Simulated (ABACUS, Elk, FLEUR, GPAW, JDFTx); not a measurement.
# Equation of state of Cu under PBEsol

Symmetry: Fm-3m, No. 225, cubic system. Conventional cell: a = 3.615 Å, b = 3.615 Å, c = 3.615 Å, α = 90.00°, β = 90.00°, γ = 90.00°. Cu (site symmetry m-3m) is surrounded by 12 Cu at 2.56 Å.

The cell was scaled at fixed shape and fractions and run with ABACUS, PseudoDojo NC SR 0.4.1 PBEsol standard, plane waves, cutoff 1252 eV; PBEsol, k mesh 13 × 13 × 13 on the cell of 1 atom, fermi-dirac occupations of 0.05 eV, no spin polarisation, no spin-orbit coupling. Energies are those that the program minimises, any entropy of the smearing included. For a metal such a mesh isn't converged to the digits shown.

```tsv
V (Å³/atom)	energy over the lowest row (meV/atom)
11.1018	1.74
11.3380	0.00
11.5742	3.44
11.8104	11.44
12.0466	?
12.2828	39.03
12.5190	57.70
```

Question: Fit the third-order Birch-Murnaghan form, give V0, B0 and B′, and predict the energy left open.

Answer: With y = (V0/V)^(2/3), E = E0 + (9 V0 B0/16) [(y - 1)³ B′ + (y - 1)² (6 - 4y)]. Least squares through the rows shown give V0 = 11.2948 Å³/atom, E0 = -0.09 meV, B0 = 171.8 GPa (1 eV/Å³ = 160.218 GPa) and B′ = 5.06, with a largest miss of 0.00 meV. At V = 12.0466 the form with these constants gives 23.47 meV; the run gave 23.46 meV an atom. Other set-ups at this level, from all their volumes (Å³/atom, GPa): Elk, all-electron APW+lo, large basis: V0 11.302, B0 168.7; FLEUR, all-electron, FLAPW: V0 11.303, B0 168.9; GPAW, PAW data sets generated for this functional: V0 11.463, B0 164.1; JDFTx, PseudoDojo-SR-PBEsol-0.4.1-standard with smoothed tails: V0 11.291, B0 172. Measured volume: 11.81 Å³/atom at 298 K (pmc:10490242, doi:10.3390/nano13172448), so the fit lies -4.4 % from it. Measured modulus: 139 GPa (pmc:10161880, doi:10.1107/S160057752300108X), so the fit lies +23.6 % from it. The runs are for a static lattice.

Wall-clock times, where recorded: PBEsol equation of state in GPAW, 76 s on one thread of Intel Xeon Platinum 8375C (Ice Lake). Each time covers all that its run computed. The hosts were shared, so the times are rough.
